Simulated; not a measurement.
**ZrTiN2 under changes of volume**

One of the cells (11.124 Å³/atom); the others are scaled copies at fixed shape and fractional positions:

```
Zr Ti N
1.0
     3.15874    0.00000    0.00000
     0.00000    3.15874    0.00000
     0.00000    0.00000    4.45966
Zr Ti N
1 1 2
Direct
  0.00000 0.00000 0.00000
  0.50000 0.50000 0.50000
  0.50000 0.50000 0.00000
  0.00000 0.00000 0.50000
```

The cell comes from a database or a generator and needn't be the stable form of this composition.

| Property | Result |
| --- | --- |
| Program | unnamed code |
| Functional | PBEsol |
| Potentials or basis | built-in PAW |
| Cutoff | 420 eV (not typed: the program's choice for these potentials) |
| k mesh | 8 × 8 × 6 |
| Occupations | fermi-dirac, width 0.05 eV |
| Spin | no spin polarisation |

```csv
volume (Å³/atom),energy over the lowest point (meV/atom),pressure (GPa)
10.457,4.73,6.6
10.679,0.00,0.4
10.902,3.32,-5.0
11.124,?,?
11.347,30.82,-14.3
11.569,53.58,-18.3
11.792,81.53,-21.8
```

Q: What does the run at 11.124 Å³/atom give?

A: Energy over the lowest point 13.82 meV/atom; pressure -9.9 GPa.

Worked out: A Birch-Murnaghan fit of order 3 (a polynomial in V^(-2/3)) to the other rows has its minimum at 10.69 Å³/atom with B0 = V·E''(V) = 277 GPa and B' = 4.4 at fixed shape and positions, which overstates the stiffness. It gives 13.82 meV/atom at 11.124 Å³/atom, against the run's 13.82, and -dE/dV = -10.0 GPa, against -9.9.

Energies are extrapolated to zero smearing.

Caveats: the PAW data sets come from PBE, with cores solved anew for the run's functional, which leaves a small shift of forces and pressure.

Timing: 7 timed runs behind this (PBEsol single point; inputs of 4 atoms) needed 2.6 to 4.4 s of wall time each (median 3.7 s), on one thread of Intel Xeon at 2.3 GHz. Launch command: `dft run input.yaml --threads 1 --pin off --max-ram 3584MiB --backend cpu --events-out ev --progress --plain --runs-dir out`. The hosts were shared with other jobs. The program was a development build.
